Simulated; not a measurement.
## Mg2TiO4: do energies and stresses tell the same story?

Computed with DFT PBE, scalar-relativistic, plane waves, PAW.

Cutoff 420 eV; k points 4×4×4 on the computed 28-atom cell (Γ-centred); Gaussian smearing, width 0.02 eV; no spin polarisation.

Relaxed cell: P4_122, a = 6.034 Å, b = 6.034 Å, c = 8.475 Å, α = 90.00°, β = 90.00°, γ = 90.00°, 28 atoms in the primitive cell. Whether it is the stable form of this composition wasn't checked.

Energies at zero smearing and pressures from the stress tensor, at volumes with shape and atoms relaxed:
```tsv
V (Å³/atom)	E − E(first) (meV/atom)	P (GPa)
9.697	0.00	24.35
10.027	-42.18	16.74
10.358	-69.84	10.25
10.689	-85.16	4.72
11.019	-89.92	0.01
11.350	-85.69	-4.01
11.680	-73.76	-7.42
12.121	-47.97	-11.17
```

Check P = −dE/dV between neighbouring volumes, and get the bulk modulus from the pressures alone.

With 1 eV/Å³ = 160.2 GPa:
```
middle V (Å³/atom)  −ΔE/ΔV (GPa) mean P (GPa)
             9.862        20.441        20.544
            10.193        13.408        13.495
            10.523         7.424         7.486
            10.854         2.309         2.364
            11.184        -2.051        -2.001
            11.515        -5.781        -5.717
            11.901        -9.376        -9.297
```

The two differ by 0.10 GPa at most. The mean of two end pressures misses the average over a step by about ΔV² P″/12, up to 0.10 GPa here; with that taken off 0.02 GPa remains. Around V = 11.019 Å³/atom, the two neighbours give B = −V ΔP/ΔV = 11.019 × 8.73 / 0.661 = 145.5 GPa, against B0 = 144.7 GPa from the Birch–Murnaghan fit of the energies.

A ferromagnetic start lost its moments in a first run, so spin was left out; other magnetic orders weren't tried.

Cost: 9 runs of about 42 core-minutes in all, on Intel Xeon 6975P-C (Granite Rapids) (shared hosts).